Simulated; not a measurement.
CH3NH2 on a (100) slab of MgO (Fm-3m (No. 225)), 4 planes, outer planes MgO (top) and MgO (bottom), 1 a cell of 35.4 Å², relaxed and still whole (its atoms last):

```yaml
crystal:
  lattice:
    - [5.95062, 0.00000, 0.00000]
    - [0.00000, 5.95062, 0.00000]
    - [0.00000, 0.00000, 26.65908]
  atoms:
    - { symbol: Mg, position: [0.25000, 0.25000, 0.30009] }
    - { symbol: Mg, position: [0.25000, 0.75000, 0.30009] }
    - { symbol: Mg, position: [0.75000, 0.25000, 0.30009] }
    - { symbol: Mg, position: [0.75000, 0.75000, 0.30009] }
    - { symbol: O, position: [0.50000, 0.50000, 0.30009] }
    - { symbol: O, position: [0.50000, 0.00000, 0.30009] }
    - { symbol: O, position: [0.00000, 0.50000, 0.30009] }
    - { symbol: O, position: [0.00000, 0.00000, 0.30009] }
    - { symbol: Mg, position: [0.50000, 0.50000, 0.37900] }
    - { symbol: Mg, position: [0.50000, 0.00000, 0.37900] }
    - { symbol: Mg, position: [0.00000, 0.50000, 0.37900] }
    - { symbol: Mg, position: [0.00000, 0.00000, 0.37900] }
    - { symbol: O, position: [0.75000, 0.75000, 0.37900] }
    - { symbol: O, position: [0.75000, 0.25000, 0.37900] }
    - { symbol: O, position: [0.25000, 0.75000, 0.37900] }
    - { symbol: O, position: [0.25000, 0.25000, 0.37900] }
    - { symbol: Mg, position: [0.74911, 0.75087, 0.45833] }
    - { symbol: Mg, position: [0.74914, 0.24914, 0.45830] }
    - { symbol: Mg, position: [0.25090, 0.75086, 0.45833] }
    - { symbol: Mg, position: [0.25086, 0.24914, 0.45829] }
    - { symbol: O, position: [0.00000, 0.99977, 0.45792] }
    - { symbol: O, position: [0.00000, 0.50015, 0.45763] }
    - { symbol: O, position: [0.50000, 0.99986, 0.45865] }
    - { symbol: O, position: [0.50000, 0.50020, 0.45796] }
    - { symbol: Mg, position: [0.00001, 0.00036, 0.53548] }
    - { symbol: Mg, position: [0.00001, 0.49971, 0.53562] }
    - { symbol: Mg, position: [0.49999, 0.00150, 0.54081] }
    - { symbol: Mg, position: [0.50000, 0.49989, 0.53558] }
    - { symbol: O, position: [0.24762, 0.25219, 0.53847] }
    - { symbol: O, position: [0.24752, 0.74751, 0.53893] }
    - { symbol: O, position: [0.75240, 0.25218, 0.53847] }
    - { symbol: O, position: [0.75250, 0.74751, 0.53894] }
    - { symbol: C, position: [0.50072, 0.19387, 0.65339] }
    - { symbol: N, position: [0.50024, 0.98308, 0.62499] }
    - { symbol: H, position: [0.35197, 0.29141, 0.64239] }
    - { symbol: H, position: [0.64946, 0.29110, 0.64224] }
    - { symbol: H, position: [0.50109, 0.17317, 0.69451] }
    - { symbol: H, position: [0.36203, 0.88699, 0.63241] }
    - { symbol: H, position: [0.63839, 0.88670, 0.63228] }
```

Method: DFT PBE+D3(BJ), scalar-relativistic, plane waves, PAW. Plane waves to 420 eV, a k mesh through Γ of 3×3×1 on the computed 39-atom cell and Gaussian smearing (0.05 eV); no spin polarisation. The cell repeats along c with a dipole correction in the vacuum.

It binds with 0.77 eV a molecule against the clean slab and the free molecule (no zero-point or thermal terms); its shortest contact is N–Mg 2.25 Å. Take first-order desorption with no barrier to adsorption, no reaction on the face and an assumed prefactor of 10^13 s⁻¹.

Q: How long does a molecule stay at 300 K?

A: τ = ν⁻¹·exp(E/k_BT) with k_BT = 0.0259 eV: E/k_BT = 29.8, so τ ≈ 9×10^-1 s. It leaves within a purge of seconds.

Q: Where does its peak lie in a desorption experiment heated at 2 K/s?

A: The peak obeys E/(k_B·T_p²) = (ν/β)·exp(−E/k_BT_p). Solving gives T_p ≈ 284 K (E/k_BT_p = 31.4). An error of 0.1 eV in E moves it by about 37 K, and larger molecules have larger prefactors, which lowers it.

Q: Is this physisorption or chemisorption?

A: The tightest contact, N–Mg 2.25 Å, is 1.06 times the sum of covalent radii, and deformation and lateral interaction add up to +0.07 eV. This is chemisorption.

The clean reference is an ideal cut relaxed in this small cell. Real faces with dangling bonds reconstruct or are passivated, and a lower clean face would weaken the binding, shorten τ and lower T_p.

The molecule may also break up before it leaves, which wasn't tried.

Wall times, where recorded: PBE+D3(BJ) cell relaxation (2 atoms), 1.9 s; PBE+D3(BJ) single point (3 runs, 7 to 39 atoms), 2.3 to 31 s each; PBE+D3(BJ) relaxation (4 runs, 7 to 39 atoms), 23 s to 20 min each. They ran on 4 threads of Arm Neoverse V2 or Intel Xeon Platinum 8375C (Ice Lake). Launch command of the longest: `dft run input.yaml --threads 4 --pin off --max-ram 10240MiB --backend cpu --events-out ev --progress --plain --runs-dir out`. Each time covers all that its run computed. The hosts were shared with other jobs. The program was a development build.
